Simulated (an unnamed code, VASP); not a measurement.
**Two plane-wave programs on AlP**

POSCAR

```
AlP
1.0
    3.8102053612      0.0000000000      0.0000000000
   -1.9051026807      3.2997346365      0.0000000000
    0.0000000000      0.0000000000      6.2539946490
Al P
2 2
Direct
    0.3333333300      0.6666666700      0.0000690000
    0.6666666700      0.3333333300      0.5000690000
    0.3333333300      0.6666666700      0.3749310000
    0.6666666700      0.3333333300      0.8749310000
```

Contents of INCAR.step1:

```
  ALGO = Normal
  EDIFF = 1E-4
  ENCUT = 520
  GGA = PE
  ISMEAR = 0
  LASPH = True
  LCHARG = False
  LREAL = False
  LWAVE = True
  NBANDS = 16
  NELM = 100
  PREC = Accurate
  SIGMA = 0.02
```

File INCAR.step2:

```
  ALGO = Normal
  EDIFF = 1E-7
  ENCUT = 520
  ISIF = 2
  ISMEAR = 0
  ISTART = 1
  LASPH = True
  LCHARG = False
  LMIXTAU = True
  LREAL = False
  LWAVE = False
  METAGGA = R2SCAN
  NBANDS = 16
  NELM = 100
  PREC = Accurate
  SIGMA = 0.02
```

The input KPOINTS:

```
k-points
0
Gamma
  9 9 4
```

Input for the unnamed code:

```yaml
crystal:
  lattice:
    - [3.8102053612, 0.0, 0.0]
    - [-1.9051026807, 3.2997346365, 0.0]
    - [0.0, 0.0, 6.253994649]
  atoms:
    - { symbol: Al, position: [0.33333333, 0.66666667, 6.9e-05] }
    - { symbol: Al, position: [0.66666667, 0.33333333, 0.500069] }
    - { symbol: P, position: [0.33333333, 0.66666667, 0.374931] }
    - { symbol: P, position: [0.66666667, 0.33333333, 0.874931] }
basis:
  ecutwfc: 500
kpoints:
  mp_grid: { grid: [9, 9, 4] }
hamiltonian:
  xc: r2scan
scf:
  occupations: { method: gaussian, width: 0.02 }
output:
  forces: true
  stress: true
  eigenvalues: true
```

Alike in both runs: task single point; functional r2SCAN; k mesh 9 × 9 × 4; occupations gaussian, width 0.02 eV; no spin polarisation.

|  | VASP | unnamed code |
| --- | --- | --- |
| version | VASP 6.6.1 | unnamed code |
| potentials or method | VASP PAW PBE potentials, release 64 (Al, P) | scalar-relativistic, plane waves, PAW |
| plane-wave cutoff (eV) | 520 | 500 |
| valence electrons in the cell | 16 | 16 |

|  | VASP | unnamed code | unnamed code less VASP |
| --- | --- | --- | --- |
| gap on the k mesh at the Fermi level (eV) | 2.31 | 2.30 | -0.004 |
| least direct gap on the mesh (eV) | 3.07 | 3.06 | -0.004 |
| pressure (GPa) | 4.1 | 4.5 | +0.34 |
| largest component of the traceless stress (GPa) | 0.10 | 0.10 | -0.003 |
| rms of the force components (eV/Å) | 0.007 | 0.007 | +0.0004 |

Atom by atom the forces differ by 0.000 eV/Å (rms over components). With one functional, cell and mesh, what is left measures potentials, basis and numerics.

Caveats: the PAW data sets were made with another functional, which shifts forces and pressure a little (VASP); an odd mesh through Γ misses points on the zone boundary, where band edges often lie.

Time and hardware:

|  | unnamed code | VASP |
| --- | --- | --- |
| wall time | 13 s | not given |
| run on | 1 thread | 1 core |
| processor | not recorded | Intel Xeon Platinum 8488C (Sapphire Rapids) |
| launch command | `dft run input.yaml --threads 1 --pin off --max-ram 1331MiB --backend cpu --events-out ev --progress --plain --runs-dir out` | `mpirun -np 1 vasp_std > vasp.out` |

Each time is that of a single run on a shared host, so it is rough. A run may also have computed things that aren't shown. The unnamed code was a development build. These times show the scale of the cost.
